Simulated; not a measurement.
**AgPd (R-3m), stationary points along a deformation path**

These are results of an electronic-structure code, DFT LDA, scalar-relativistic, plane waves, PAW, not measurements. Settings: plane waves to 420 eV, k-mesh 21×21×21 (Γ-centred), Gaussian smearing 0.15 eV. No spin polarisation. Energies are free energies at this smearing, counted from the undisturbed cell; pressure is positive in compression.

Reference structure (as given, not relaxed at this level; it stands at -10.1 GPa, and it needn't be the usual structure):

```xyz
2
Lattice="1.4119 0.8152 4.6344 -1.4119 0.8152 4.6344 0.0000 -1.6304 4.6344" Properties=species:S:1:pos:R:3 pbc="T T T"
Ag    0.0000    0.0000    0.0000
Pd    0.0000    0.0000    6.9515
```

At fixed volume and fractional coordinates, lengths along (0.000, 0.000, 1.000) are scaled against those across it; ρ is that ratio over its starting value. V = 16.002 Å³/atom. Δσ is the stress along the axis less the mean stress across it (compression positive).

| ρ | ΔE (meV/atom) | Δσ (GPa) | space group |
| --- | --- | --- | --- |
| 0.850 | 97.4 | 17.11 | R-3m |
| 0.920 | 26.8 | 9.43 | R-3m |
| 1.000 | 0.0 | 0.01 | R-3m |
| 1.100 | 37.9 | -12.23 | R-3m |
| 1.200 | 144.9 | -25.03 | R-3m |

Problem. How does the stress give the slope of the energy, and where is the energy stationary?

Solution. Along the path d ln(length) is 2/3 d ln ρ on the axis and −1/3 d ln ρ across it, so dE/d ln ρ = −(2/3) V Δσ: the energy falls with ρ where Δσ is positive. Δσ vanishes or changes sign at ρ = 1.000 (R-3m), a minimum at 0.0 meV/atom. Pairs of stationary points between two samples would go unseen, and could change a minimum read from distant neighbours into a maximum.

Problem. Integrate that slope from ρ = 1 to 1.200 by the trapezoid rule.

Solution. With V/N in Å³ and 1 eV/Å³ = 160.2 GPa the slopes at ρ = 1.000, 1.100, 1.200 are -1, 814, 1666 meV/atom per unit of ln ρ. The steps add 38.8 + 107.9 = 146.7 meV/atom, against 144.9 from the energies; the trapezoid rule misses the curvature of the slope within each step.

In a metal these slopes depend on the k mesh and the smearing.

Run times: 5 of the runs behind this (LDA single point; inputs of 2 atoms) took 17 to 29 s of wall time each (median 19 s), on one thread (processor not recorded). The program was a development build.
